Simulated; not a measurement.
# PbClF: the cell at several levels of theory, part 2 of 3

Plane waves.

## 3. Relaxing with r2SCAN+rVV10

It starts from the cell of step 2.

Input file input.yaml:

```yaml
crystal:
  lattice:
    - [4.1127908282, 0.0, 0.0]
    - [0.0, 4.1127908282, 0.0]
    - [0.0, 0.0, 7.2476371923]
  atoms:
    - { symbol: Pb, position: [0.0, 0.5, 0.2079597146] }
    - { symbol: Pb, position: [0.5, 0.0, 0.7920402854] }
    - { symbol: Cl, position: [0.0, 0.5, 0.6457651309] }
    - { symbol: Cl, position: [0.5, 0.0, 0.3542348691] }
    - { symbol: F, position: [0.0, 0.0, 0.0] }
    - { symbol: F, position: [0.5, 0.5, 0.0] }
kpoints:
  mp_grid: { grid: [6, 6, 4] }
hamiltonian:
  xc: r2scan
  dispersion: rvv10
scf:
  occupations: { method: fermi_dirac, width: 0.02 }
relax:
  f_tol: 0.005
  cell: {}
```

The run is started by

```bash
> dft run input.yaml --threads 2 --pin off --max-ram 29491MiB --backend cpu --events-out ev --progress --plain --runs-dir out
```

Log:

```text
Engine: dft, x86_64-unknown-linux-gnu
Pseudopotentials: kind: paw
Pseudopotential: Pb, paw, valence charge 14, recommended cutoff 500 eV (meta_gga), Pb.paw
Pseudopotential: Cl, paw, valence charge 7, recommended cutoff 500 eV (meta_gga), Cl.paw
Pseudopotential: F, paw, valence charge 7, recommended cutoff 500 eV (meta_gga), F.paw
Functional definition: r2SCAN+rVV10
  parameter k0 = 0.174
  parameter k1 = 0.065
  parameter a1 = 4.9479
  exchange = r2scan_x(k0 = k0, k1 = k1, a1 = a1)
  correlation = r2scan_c + rvv10(11.95, 0.0093)
Crystal: 6 atoms, lattice volume = 122.594 Å³
Basis set: ecut = 500 eV, 3115 PW (Γ), exchange–correlation on 144×144×240 points (64 copies of the dense FFT grid, shifted against one another)
Bands: 34, of which v1, the nominal top of the filled ones, is band 28 counted from 1 (27 counted from 0)
Symmetry: 16 space group operations
Space group: P4/nmm (ITA 129), of the structure as read, at distance tolerance 5.0e-5 Å
k-points: 30 of 144
Non-local potential: Pb, projectors of the file, l = 0: 2, l = 1: 2, l = 2: 2, l = 3: 2
Non-local potential: Cl, projectors of the file, l = 0: 2, l = 1: 2, l = 2: 2
Non-local potential: F, projectors of the file, l = 0: 2, l = 1: 2, l = 2: 1
PAW form: soft (Blöchl's): semilocal exchange-correlation on the pseudo side does not see the compensation charge
rVV10 density: all electrons in the spheres
PAW frozen core: Pb, regenerated for the run's functional (the file was generated under x = pbe(κ = 0.804, μ = 0.2195149727645171), c = pbe(β = 0.06672455060314922))
PAW frozen core: Cl, regenerated for the run's functional (the file was generated under x = pbe(κ = 0.804, μ = 0.2195149727645171), c = pbe(β = 0.06672455060314922))
PAW frozen core: F, regenerated for the run's functional (the file was generated under x = pbe(κ = 0.804, μ = 0.2195149727645171), c = pbe(β = 0.06672455060314922))
PAW one-centre angular grid: Pb, 590 points (default); XC on 160 Gauss nodes
PAW one-centre angular grid: Cl, 302 points (default); XC on 160 Gauss nodes
PAW one-centre angular grid: F, 302 points (default); XC on 160 Gauss nodes
Initial density: superposition of atomic densities (neutral atoms: chi_scale 0, normalization atom), corrected by the library's trained network
Initial wavefunctions: pseudopotential atomic-orbital guess
Functional: x = r2scan, c = r2scan + rvv10(b = 11.95, C = 0.0093); τ floored in thin density (d = 2e-4 eV/Å³)
SCF iter   1: F=—  HF=-27626.181004 eV  |F-HF|=—  |Δ(HF+E_count)|=         —  Δρ=7.06e-3  dr2=5.36e-2  dr2_τ=5.94e-2  ethr=1.77e-3  ⟨swp⟩=7.7  Hψ=4591  notcnv=0
preconditioner: auto → Resta (q_TF=auto, 2.394 Å⁻¹)  ε∞=3.6  [insulator: Δε(μ)=3.880 eV  Ē_g=15.706 eV  σ=0.020 eV  W_gap=1.00  n_scr=36 (ndim 8)  ℏωp=25.1 eV  f_vac=0.011  D(μ)=0.00/eV (n_scr^D=0)  ε∞_Penn≈3.6]
SCF iter   2: F=—  HF=-27626.216974 eV  |F-HF|=—  |Δ(HF+E_count)|=   3.60e-2  Δρ=3.28e-3  dr2=6.93e-3  dr2_τ=8.92e-4  ethr=9.57e-5  ⟨swp⟩=2.4  Hψ=2242  notcnv=0  defer=52
SCF iter   3: F=—  HF=-27626.216077 eV  |F-HF|=—  |Δ(HF+E_count)|=   8.97e-4  Δρ=1.11e-3  dr2=1.46e-3  dr2_τ=9.16e-5  ethr=1.24e-5  ⟨swp⟩=3.0  Hψ=1815  notcnv=0  defer=22
automatic band count: iteration 3 solves 33 bands in place of 34: the levels show a gap, and the empty bands left out lie too high to hold charge; the band table lists the bands solved (type scf.n_extra_bands for more)
SCF iter   4: F=—  HF=-27626.215945 eV  |F-HF|=—  |Δ(HF+E_count)|=   1.32e-4  Δρ=4.02e-4  dr2=1.29e-4  dr2_τ=1.59e-5  ethr=2.61e-6  ⟨swp⟩=2.0  Hψ=1366  notcnv=0  defer=22
SCF iter   5: F=—  HF=-27626.215953 eV  |F-HF|=—  |Δ(HF+E_count)|=   8.05e-6  Δρ=8.94e-5  dr2=7.59e-6  dr2_τ=8.47e-7  ethr=2.30e-7  ⟨swp⟩=2.0  Hψ=1797  notcnv=0  defer=22
SCF iter   6: F=—  HF=-27626.215957 eV  |F-HF|=—  |Δ(HF+E_count)|=   3.93e-6  Δρ=2.20e-5  dr2=6.06e-7  dr2_τ=5.16e-8  ethr=1.36e-8  ⟨swp⟩=2.0  Hψ=1808  notcnv=0  defer=22
SCF iter   7: F=-27626.215957 eV  HF=-27626.215957 eV  |F-HF|=9.60e-10  |Δ(HF+E_count)|=   1.37e-7  Δρ=4.01e-6  dr2=2.05e-8  dr2_τ=9.16e-10  ethr=1.79e-10  ⟨swp⟩=5.0  Hψ=3829  notcnv=0
SCF 1 converged in 7 iterations: F = -27626.215957 eV  dr2 = 2.05e-8
relax step   1: F+E_penalty+E_count = -27626.21595723 eV  Δ(F+E_penalty+E_count) = +0.000e0 eV  max|allowed force component| = 2.304e-1 eV/Å  Δτ_max = 0.0000 Å  P = -1.580 GPa  Ω = 122.594 Å³  (7 SCF iters, dr2 threshold 1.00e-7 eV, accepted)
Crystal: 6 atoms, lattice volume = 118.307 Å³
Basis set: ecut = 500 eV, 3003 PW (Γ), exchange–correlation on 144×144×240 points (64 copies of the dense FFT grid, shifted against one another)
rVV10 density: all electrons in the spheres
Initial density: handed on by an earlier stage of this run
Initial wavefunctions: those handed on with the density
iter 1 solved again at ethr=4.39e-5 eV; its pass at ethr=3.10e-3 eV (dr2=2.46e-2 eV) is discarded
SCF iter   1: F=—  HF=-27626.094961 eV  |F-HF|=—  |Δ(HF+E_count)|=         —  Δρ=4.06e-3  dr2=2.52e-2  dr2_τ=1.43e-1  ethr=4.39e-5  ⟨swp⟩=2.0  Hψ=5446  notcnv=0
automatic band count: iteration 1 solves 32 bands in place of 34: the levels show a gap, and the empty bands left out lie too high to hold charge; the band table lists the bands solved (type scf.n_extra_bands for more)
preconditioner: auto → Resta (q_TF=auto, 2.409 Å⁻¹)  ε∞=3.7  [insulator: Δε(μ)=3.867 eV  Ē_g=15.481 eV  σ=0.020 eV  W_gap=1.00  n_scr=36 (ndim 8)  ℏωp=25.5 eV  f_vac=0.010  D(μ)=0.00/eV (n_scr^D=0)  ε∞_Penn≈3.7]
SCF iter   2: F=—  HF=-27626.222405 eV  |F-HF|=—  |Δ(HF+E_count)|=   1.27e-1  Δρ=2.25e-3  dr2=8.68e-3  dr2_τ=3.37e-4  ethr=4.39e-5  ⟨swp⟩=3.0  Hψ=2167  notcnv=0
SCF iter   3: F=—  HF=-27626.220743 eV  |F-HF|=—  |Δ(HF+E_count)|=   1.66e-3  Δρ=1.14e-3  dr2=2.34e-3  dr2_τ=8.09e-5  ethr=1.55e-5  ⟨swp⟩=2.9  Hψ=1810  notcnv=0
SCF iter   4: F=—  HF=-27626.220408 eV  |F-HF|=—  |Δ(HF+E_count)|=   3.35e-4  Δρ=2.45e-4  dr2=8.71e-5  dr2_τ=4.51e-6  ethr=4.18e-6  ⟨swp⟩=3.0  Hψ=1920  notcnv=0
SCF iter   5: F=—  HF=-27626.220432 eV  |F-HF|=—  |Δ(HF+E_count)|=   2.37e-5  Δρ=2.05e-4  dr2=2.86e-5  dr2_τ=3.32e-6  ethr=1.56e-7  ⟨swp⟩=2.0  Hψ=1862  notcnv=0
SCF iter   6: F=—  HF=-27626.220426 eV  |F-HF|=—  |Δ(HF+E_count)|=   5.26e-6  Δρ=4.03e-5  dr2=3.12e-6  dr2_τ=9.10e-8  ethr=5.10e-8  ⟨swp⟩=2.0  Hψ=1795  notcnv=0
SCF iter   7: F=-27626.220427 eV  HF=-27626.220427 eV  |F-HF|=1.68e-8  |Δ(HF+E_count)|=   2.47e-7  Δρ=6.27e-6  dr2=7.39e-8  dr2_τ=2.63e-9  ethr=1.07e-9  ⟨swp⟩=5.0  Hψ=3764  notcnv=0
SCF 2 converged in 7 iterations: F = -27626.220427 eV  dr2 = 7.39e-8
relax step   2: F+E_penalty+E_count = -27626.22042667 eV  Δ(F+E_penalty+E_count) = -4.469e-3 eV  max|allowed force component| = 3.300e-1 eV/Å  Δτ_max = 0.0426 Å  P = +1.369 GPa  Ω = 118.307 Å³  energy of the carried Pulay correction = +1.195e-3 eV  (7 SCF iters, dr2 threshold 6.00e-7 eV, accepted)
Crystal: 6 atoms, lattice volume = 119.903 Å³
Basis set: ecut = 500 eV, 3051 PW (Γ), exchange–correlation on 144×144×240 points (64 copies of the dense FFT grid, shifted against one another)
rVV10 density: all electrons in the spheres
iter 1 solved again at ethr=1.75e-5 eV; its pass at ethr=3.10e-3 eV (dr2=9.77e-3 eV) is discarded
SCF iter   1: F=—  HF=-27626.191502 eV  |F-HF|=—  |Δ(HF+E_count)|=         —  Δρ=2.85e-3  dr2=9.91e-3  dr2_τ=5.47e-2  ethr=1.75e-5  ⟨swp⟩=1.8  Hψ=5484  notcnv=0
automatic band count: iteration 1 solves 32 bands in place of 34: the levels show a gap, and the empty bands left out lie too high to hold charge; the band table lists the bands solved (type scf.n_extra_bands for more)
preconditioner: auto → Resta (q_TF=auto, 2.403 Å⁻¹)  ε∞=3.7  [insulator: Δε(μ)=3.857 eV  Ē_g=15.379 eV  σ=0.020 eV  W_gap=1.00  n_scr=36 (ndim 8)  ℏωp=25.4 eV  f_vac=0.010  D(μ)=0.00/eV (n_scr^D=0)  ε∞_Penn≈3.7]
SCF iter   2: F=—  HF=-27626.236113 eV  |F-HF|=—  |Δ(HF+E_count)|=   4.46e-2  Δρ=1.13e-3  dr2=3.34e-3  dr2_τ=8.06e-5  ethr=1.75e-5  ⟨swp⟩=3.1  Hψ=2192  notcnv=0
SCF iter   3: F=—  HF=-27626.235460 eV  |F-HF|=—  |Δ(HF+E_count)|=   6.53e-4  Δρ=7.00e-4  dr2=1.02e-3  dr2_τ=3.04e-5  ethr=5.97e-6  ⟨swp⟩=1.5  Hψ=983  notcnv=0
SCF iter   4: F=—  HF=-27626.235271 eV  |F-HF|=—  |Δ(HF+E_count)|=   1.89e-4  Δρ=1.77e-4  dr2=3.10e-5  dr2_τ=3.63e-6  ethr=1.82e-6  ⟨swp⟩=2.1  Hψ=1812  notcnv=0
SCF iter   5: F=—  HF=-27626.235273 eV  |F-HF|=—  |Δ(HF+E_count)|=   1.96e-6  Δρ=6.51e-5  dr2=9.58e-6  dr2_τ=1.83e-7  ethr=5.53e-8  ⟨swp⟩=3.0  Hψ=2040  notcnv=0
SCF iter   6: F=—  HF=-27626.235273 eV  |F-HF|=—  |Δ(HF+E_count)|=   1.43e-8  Δρ=5.76e-5  dr2=2.29e-6  dr2_τ=2.24e-7  ethr=1.71e-8  ⟨swp⟩=2.2  Hψ=1684  notcnv=0
SCF iter   7: F=-27626.235273 eV  HF=-27626.235273 eV  |F-HF|=3.62e-8  |Δ(HF+E_count)|=   5.36e-7  Δρ=6.99e-6  dr2=1.01e-7  dr2_τ=2.88e-9  ethr=1.07e-9  ⟨swp⟩=5.0  Hψ=3863  notcnv=0
SCF 3 converged in 7 iterations: F = -27626.235273 eV  dr2 = 1.01e-7
relax step   3: F+E_penalty+E_count = -27626.23527255 eV  Δ(F+E_penalty+E_count) = -1.485e-2 eV  max|allowed force component| = 4.975e-2 eV/Å  Δτ_max = 0.0309 Å  P = +0.027 GPa  Ω = 119.903 Å³  energy of the carried Pulay correction = +7.417e-4 eV  (7 SCF iters, dr2 threshold 6.00e-7 eV, accepted)
Crystal: 6 atoms, lattice volume = 120.228 Å³
rVV10 density: all electrons in the spheres
iter 1 solved again at ethr=1.50e-6 eV; its pass at ethr=3.10e-3 eV (dr2=8.38e-4 eV) is discarded
SCF iter   1: F=—  HF=-27626.232982 eV  |F-HF|=—  |Δ(HF+E_count)|=         —  Δρ=7.65e-4  dr2=8.83e-4  dr2_τ=3.40e-3  ethr=1.50e-6  ⟨swp⟩=2.6  Hψ=5181  notcnv=0
automatic band count: iteration 1 solves 32 bands in place of 34: the levels show a gap, and the empty bands left out lie too high to hold charge; the band table lists the bands solved (type scf.n_extra_bands for more)
preconditioner: auto → Resta (q_TF=auto, 2.402 Å⁻¹)  ε∞=3.7  [insulator: Δε(μ)=3.885 eV  Ē_g=15.370 eV  σ=0.020 eV  W_gap=1.00  n_scr=36 (ndim 8)  ℏωp=25.3 eV  f_vac=0.011  D(μ)=0.00/eV (n_scr^D=0)  ε∞_Penn≈3.7]
SCF iter   2: F=—  HF=-27626.235451 eV  |F-HF|=—  |Δ(HF+E_count)|=   2.47e-3  Δρ=2.29e-4  dr2=1.14e-4  dr2_τ=5.60e-6  ethr=1.50e-6  ⟨swp⟩=2.4  Hψ=1876  notcnv=0
SCF iter   3: F=—  HF=-27626.235438 eV  |F-HF|=—  |Δ(HF+E_count)|=   1.27e-5  Δρ=1.22e-4  dr2=2.81e-5  dr2_τ=8.15e-7  ethr=2.03e-7  ⟨swp⟩=2.1  Hψ=1217  notcnv=0
SCF iter   4: F=—  HF=-27626.235433 eV  |F-HF|=—  |Δ(HF+E_count)|=   5.11e-6  Δρ=5.86e-5  dr2=4.09e-6  dr2_τ=3.26e-7  ethr=5.02e-8  ⟨swp⟩=2.1  Hψ=1385  notcnv=0
SCF iter   5: F=—  HF=-27626.235432 eV  |F-HF|=—  |Δ(HF+E_count)|=   2.88e-7  Δρ=1.98e-5  dr2=5.13e-7  dr2_τ=3.23e-8  ethr=7.30e-9  ⟨swp⟩=2.0  Hψ=1564  notcnv=0
SCF iter   6: F=-27626.235432 eV  HF=-27626.235432 eV  |F-HF|=9.42e-9  |Δ(HF+E_count)|=   4.73e-8  Δρ=4.92e-6  dr2=4.45e-8  dr2_τ=1.36e-9  ethr=2.76e-10  ⟨swp⟩=5.0  Hψ=3773  notcnv=0
SCF 4 converged in 6 iterations: F = -27626.235432 eV  dr2 = 4.45e-8
relax step   4: F+E_penalty+E_count = -27626.23543248 eV  Δ(F+E_penalty+E_count) = -1.599e-4 eV  max|allowed force component| = 1.303e-2 eV/Å  Δτ_max = 0.0071 Å  P = -0.084 GPa  Ω = 120.228 Å³  energy of the carried Pulay correction = +6.506e-4 eV  (6 SCF iters, dr2 threshold 1.55e-7 eV, accepted)
Crystal: 6 atoms, lattice volume = 120.059 Å³
rVV10 density: all electrons in the spheres
iter 1 solved again at ethr=1.59e-7 eV; its pass at ethr=3.10e-3 eV (dr2=8.91e-5 eV) is discarded
SCF iter   1: F=—  HF=-27626.235367 eV  |F-HF|=—  |Δ(HF+E_count)|=         —  Δρ=2.26e-4  dr2=8.89e-5  dr2_τ=2.79e-4  ethr=1.59e-7  ⟨swp⟩=2.0  Hψ=5103  notcnv=0
automatic band count: iteration 1 solves 32 bands in place of 34: the levels show a gap, and the empty bands left out lie too high to hold charge; the band table lists the bands solved (type scf.n_extra_bands for more)
preconditioner: auto → Resta (q_TF=auto, 2.403 Å⁻¹)  ε∞=3.7  [insulator: Δε(μ)=3.880 eV  Ē_g=15.376 eV  σ=0.020 eV  W_gap=1.00  n_scr=36 (ndim 8)  ℏωp=25.4 eV  f_vac=0.011  D(μ)=0.00/eV (n_scr^D=0)  ε∞_Penn≈3.7]
SCF iter   2: F=—  HF=-27626.235571 eV  |F-HF|=—  |Δ(HF+E_count)|=   2.04e-4  Δρ=8.58e-5  dr2=8.48e-6  dr2_τ=8.04e-7  ethr=1.59e-7  ⟨swp⟩=2.1  Hψ=1744  notcnv=0
SCF iter   3: F=—  HF=-27626.235572 eV  |F-HF|=—  |Δ(HF+E_count)|=   1.13e-6  Δρ=3.56e-5  dr2=1.78e-6  dr2_τ=7.52e-8  ethr=1.51e-8  ⟨swp⟩=2.0  Hψ=1283  notcnv=0
SCF iter   4: F=—  HF=-27626.235572 eV  |F-HF|=—  |Δ(HF+E_count)|=   3.02e-7  Δρ=1.55e-5  dr2=2.99e-7  dr2_τ=1.55e-8  ethr=3.18e-9  ⟨swp⟩=2.6  Hψ=1474  notcnv=0
SCF iter   5: F=-27626.235572 eV  HF=-27626.235572 eV  |F-HF|=9.60e-10  |Δ(HF+E_count)|=   2.00e-8  Δρ=3.94e-6  dr2=1.67e-8  dr2_τ=1.48e-9  ethr=4.35e-11  ⟨swp⟩=3.9  Hψ=4701  notcnv=0
SCF 5 converged in 5 iterations: F = -27626.235572 eV  dr2 = 1.67e-8
relax step   5: F+E_penalty+E_count = -27626.23557163 eV  Δ(F+E_penalty+E_count) = -1.391e-4 eV  max|allowed force component| = 3.871e-4 eV/Å  Δτ_max = 0.0019 Å  P = -0.003 GPa  Ω = 120.059 Å³  energy of the carried Pulay correction = +6.978e-4 eV  (5 SCF iters, dr2 threshold 2.44e-8 eV, accepted)
rVV10 density: all electrons in the spheres
Initial wavefunctions: pseudopotential atomic-orbital guess (no wavefunctions were taken with the density)
iter 1 solved again at ethr=1.03e-7 eV; its pass at ethr=3.10e-3 eV (dr2=5.76e-5 eV) is discarded
SCF iter   1: F=—  HF=-27626.234804 eV  |F-HF|=—  |Δ(HF+E_count)|=         —  Δρ=5.69e-5  dr2=3.75e-7  dr2_τ=1.37e-6  ethr=1.03e-7  ⟨swp⟩=3.7  Hψ=7390  notcnv=0
preconditioner: auto → Resta (q_TF=auto, 2.403 Å⁻¹)  ε∞=3.6  [insulator: Δε(μ)=3.881 eV  Ē_g=15.794 eV  σ=0.020 eV  W_gap=1.00  n_scr=36 (ndim 8)  ℏωp=25.4 eV  f_vac=0.011  D(μ)=0.00/eV (n_scr^D=0)  ε∞_Penn≈3.6]
SCF iter   2: F=—  HF=-27626.234808 eV  |F-HF|=—  |Δ(HF+E_count)|=   3.69e-6  Δρ=2.92e-5  dr2=1.19e-7  dr2_τ=2.78e-7  ethr=6.69e-10  ⟨swp⟩=2.1  Hψ=1863  notcnv=0
SCF iter   3: F=—  HF=-27626.234808 eV  |F-HF|=—  |Δ(HF+E_count)|=   5.62e-7  Δρ=7.48e-6  dr2=3.71e-8  dr2_τ=5.94e-9  ethr=2.12e-10  ⟨swp⟩=2.0  Hψ=1856  notcnv=0
SCF iter   4: F=—  HF=-27626.234808 eV  |F-HF|=—  |Δ(HF+E_count)|=   5.00e-9  Δρ=9.02e-7  dr2=8.55e-10  dr2_τ=1.23e-10  ethr=6.62e-11  ⟨swp⟩=2.0  Hψ=1748  notcnv=0
SCF iter   5: F=—  HF=-27626.234808 eV  |F-HF|=—  |Δ(HF+E_count)|=  2.91e-10  Δρ=2.19e-7  dr2=6.16e-11  dr2_τ=1.54e-11  ethr=1.53e-12  ⟨swp⟩=2.1  Hψ=1537  notcnv=0
SCF iter   6: F=-27626.234808 eV  HF=-27626.234808 eV  |F-HF|=7.28e-12  |Δ(HF+E_count)|=  1.82e-11  Δρ=1.03e-7  dr2=1.25e-11  dr2_τ=6.97e-13  ethr=1.00e-12  ⟨swp⟩=4.1  Hψ=3271  notcnv=0
SCF 6 converged in 6 iterations: F = -27626.234808 eV  dr2 = 1.25e-11
relax step   6: F+E_penalty+E_count = -27626.23480840 eV  Δ(F+E_penalty+E_count) = +7.632e-4 eV  max|allowed force component| = 4.441e-4 eV/Å  Δτ_max = 0.0000 Å  P = +0.003 GPa  Ω = 120.059 Å³  stress off target by 6.32e-3 GPa  SCF on the basis re-selected at this cell (its energy is not comparable with the rows above)  (6 SCF iters)
basis re-selected at this cell: Δ(F+E_penalty+E_count) = +7.632e-4 eV, ΔP = +0.007 GPa vs the last step (what re-selecting the basis moved, of the pressure what is left beyond the Pulay correction that the steps carried, after the strain that the cell walked since its last selection, with what the two solves' SCF thresholds leave and, on support functions, any second-order correction that the steps lacked; it is no measure of the basis error at this ecutwfc). This SCF's stress stands 6.32e-3 GPa from its target on what of the cell is left free (relax.cell.stress_tol is 5.00e-2 GPa) and its largest allowed force component is 4.44e-4 eV/Å (relax.f_tol is 5.00e-3 eV/Å): within both
SCF converged after 6 iterations
Free energy (F): -27626.234808 eV
Harris-Foulkes:  -27626.234808 eV  (|F-HF|=7.28e-12)
Internal energy: -27626.234808 eV  (E = F + TS)
E sigma→0 (E₀):  -27626.234808 eV
Fermi energy:    7.452159 eV
--- Per-component energies (eV) ---
  E_band       = -223.768460
  E_kinetic    = 1308.489594
  E_local      = -4104.269383  (includes V_loc(G=0)·N_el)
  E_nonlocal   = 903.866044
  E_hartree    = 1604.579595
  E_xc         = -778.163624
  E_vxc        = -793.293205  (∫ρ·V_xc dr)
  E_paw        = -22596.546172  (= ΣΔE_a)
  E_vpaw       = -799.091694  (= ΣTr[D̂ρ^β])
  E_aug_tail   = 0.001380  (compensation charges beyond the density's cutoff)
  E_vtau       = 51.369595  (kinetic-family band-sum trace: ∫τ·v_τ [+ j·A + Jᵃ·Aᵃ] dr)
  E_ewald      = -3965.787650
  E_core_change = 1.595408  (= ΣΔE_core)
  E_smearing   = -0.000000  (= −TS)
  E_closure    = -0.000000  (closes the sum)
  Σ components = -27626.234808   (vs F -27626.234808, Δ=0.00e0)
--- Forces (eV/Å), atoms counted from 1 ---
  atom   1  Pb     0.00000000     0.00000000     0.00044415
  atom   2  Pb     0.00000000     0.00000000    -0.00044415
  atom   3  Cl     0.00000000     0.00000000    -0.00042146
  atom   4  Cl     0.00000000     0.00000000     0.00042146
  atom   5  F      0.00000000     0.00000000     0.00000000
  atom   6  F      0.00000000     0.00000000    -0.00000000
  max |Σ_I F_I| component: 2.08e-17 eV/Å
--- Stress (GPa, compression-positive) ---
        0.001595       0.000000       0.000000
        0.000000       0.001595       0.000000
        0.000000       0.000000       0.006316
  P = ⅓ Tr σ = 0.0032 GPa (0.032 kbar)
--- Relaxed structure (5 steps of the walk, 5 accepted, 1 SCFs on fresh bases) ---
  F+E_penalty+E_count = -27626.23480840 eV   max|allowed force component| = 4.441e-4 eV/Å   (the final SCF, on the basis selected at the relaxed cell)
  cell:  # Å, volume = 120.0594 Å³
    - [4.086925997961916, -4.584145501858667e-34, 0.0]
    - [-4.584145501858667e-34, 4.086925997961916, 0.0]
    - [0.0, 0.0, 7.187911432678891]
  atoms:
    - { symbol: Pb, position: [4.755949625146288e-36, 0.5, 0.20559945342543043] }
    - { symbol: Pb, position: [0.5, -9.755794102864216e-37, 0.7944005465745698] }
    - { symbol: Cl, position: [2.1950536731444406e-36, 0.5, 0.6491490481339834] }
    - { symbol: Cl, position: [0.5, -9.755794102864216e-37, 0.35085095186601645] }
    - { symbol: F, position: [-6.21931874057591e-36, 2.1340799600015382e-36, -7.97834029652128e-20] }
    - { symbol: F, position: [0.5, 0.5, -7.978340296521313e-20] }
```

Wall time 62 s (2 threads of AMD EPYC 7R13 (Zen 3), shared host); peak memory 0.96 GiB.

Ionic steps:

| step | energy change (meV/atom) | largest force (eV/Å) | pressure (GPa) | volume (Å³/atom) |
| --- | --- | --- | --- | --- |
| 1 | 0.0 | 0.2304 | -1.58 | 20.432 |
| 2 | -0.7 | 0.3300 | 1.37 | 19.718 |
| 3 | -3.2 | 0.0498 | 0.03 | 19.984 |
| 4 | -3.2 | 0.0130 | -0.08 | 20.038 |
| 5 | -3.3 | 0.0004 | 0.00 | 20.010 |
| 6 | -3.1 | 0.0004 | 0.00 | 20.010 |

Step 6 solves the same cell on a plane-wave basis chosen anew, so the energy can jump there without a move.

The table lists every geometry solved, with passes on a fresh basis, whose energies don't compare exactly with the rows above.

|  | before | after | change |
| --- | --- | --- | --- |
| a (Å) | 4.113 | 4.087 | -0.63 % |
| c (Å) | 7.248 | 7.188 | -0.82 % |
| volume (Å³/atom) | 20.432 | 20.010 | -2.07 % |
| shortest distance (Å) | 2.550 | 2.522 | -1.09 % |
| space group | P4/nmm | P4/nmm | same |

(Part 2 of 3 ends here.)
